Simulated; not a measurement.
PdPt: the effect of functional

The system is PdPt.

```
Pt Pd
1.0
     1.37412    0.79335    4.52976
    -1.37412    0.79335    4.52976
     0.00000   -1.58669    4.52976
Pt Pd
1 1
Direct
  0.50000 0.50000 0.50000
  0.00000 0.00000 0.00000
```

The cell comes from a database or a generator and needn't be the stable form of this composition.

The cell isn't the ideal one: volume scaled by 0.98.

Alike in all runs:

| Quantity | Value |
| --- | --- |
| Program | unnamed code |
| Task | single point |
| Potentials or basis | all-electron LAPW, scalar-relativistic |
| Cutoff | 276 eV (chosen from the basis error) |
| Basis error allowed | 0.001 eV/atom |
| k mesh | 11 × 11 × 11 |
| Occupations | fermi-dirac, width 0.05 eV |
| Spin | no spin polarisation |

```tsv
functional	pressure (GPa)
LDA	?
PBEsol	-1.2
r2SCAN	4.0
```

What does the run with functional LDA give?

Pressure -6.8 GPa.

Wall time of the runs with 2 atoms in the input: LDA single point, 1.9 min; PBEsol single point, 2 min; r2SCAN single point, 2.1 min. They ran on one thread of Intel Xeon at 2.7 GHz. This isn't a like-for-like benchmark. The hosts were shared, and the program was a development build.
